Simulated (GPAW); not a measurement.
Runs of GPAW 26.7.0 on BaO. It takes space group Fm-3m (No. 225, cubic). The conventional cell has a = 5.500 Å, b = 5.500 Å, c = 5.500 Å, α = 90.00°, β = 90.00°, γ = 90.00°. Around Ba (site symmetry m-3m) lie 6 O at 2.75 Å. O (site symmetry m-3m) is surrounded by 6 Ba at 2.75 Å. 

| task | level | potentials or basis | k mesh | cutoff (eV) | smearing | response ecut | frequency | extrapolate | qp bands | integrate gamma | mesh quality | gap on the mesh (eV) | pressure (GPa) |
| --- | --- | --- | --- | --- | --- | --- | --- | --- | --- | --- | --- | --- | --- |
| band structure | PBEsol | PAW data sets generated in the run's folder for this functional, pw | 8 × 8 × 8 | 800 | fermi-dirac 0.05 eV | - | - | - | - | - | not flagged | (a) | 0.8 |
| band structure | LDA | the program's PAW data sets (release 1.2.1) made for this functional, pw | 8 × 8 × 8 | 800 | fermi-dirac 0.05 eV | - | - | - | - | - | not flagged | 1.79 | -1.6 |
| single point | TB-mBJ | GPAW PAW data sets for LDA (gpaw-data 1.2.1), pw | 8 × 8 × 8 | 800 | fermi-dirac 0.05 eV | - | - | - | - | - | not flagged | 3.27 | - |
| band structure | r2SCAN | GPAW PAW data sets (gpaw-data 1.2.1), pw | 8 × 8 × 8 | 800 | fermi-dirac 0.05 eV | - | - | - | - | - | not flagged | (b) | 3.2 |

Alike in all rows: no spin polarisation; cell as given.

Q: Estimate the missing entries.

A: (a) 1.82; (b) 2.25.

Caveats: spin-orbit coupling is left out, which moves the levels of the heavy elements; the PAW data sets were made with another functional, which shifts forces and pressure a little (some runs); a model potential gives levels but no total energy (some runs).

A k mesh can miss the band edges, and the runs leave out spin-orbit coupling on Ba.

Runs at the PBE level aren't shown here.

Wall time of the runs with 2 atoms in the input: LDA band structure, 71 s; PBEsol band structure, 76 s; TB-mBJ single point, 2.4 min; r2SCAN band structure, 3.8 min. They ran on one thread of Intel Xeon Platinum 8375C (Ice Lake). Each time covers all that its run computed. The hosts were shared, so the times are rough.
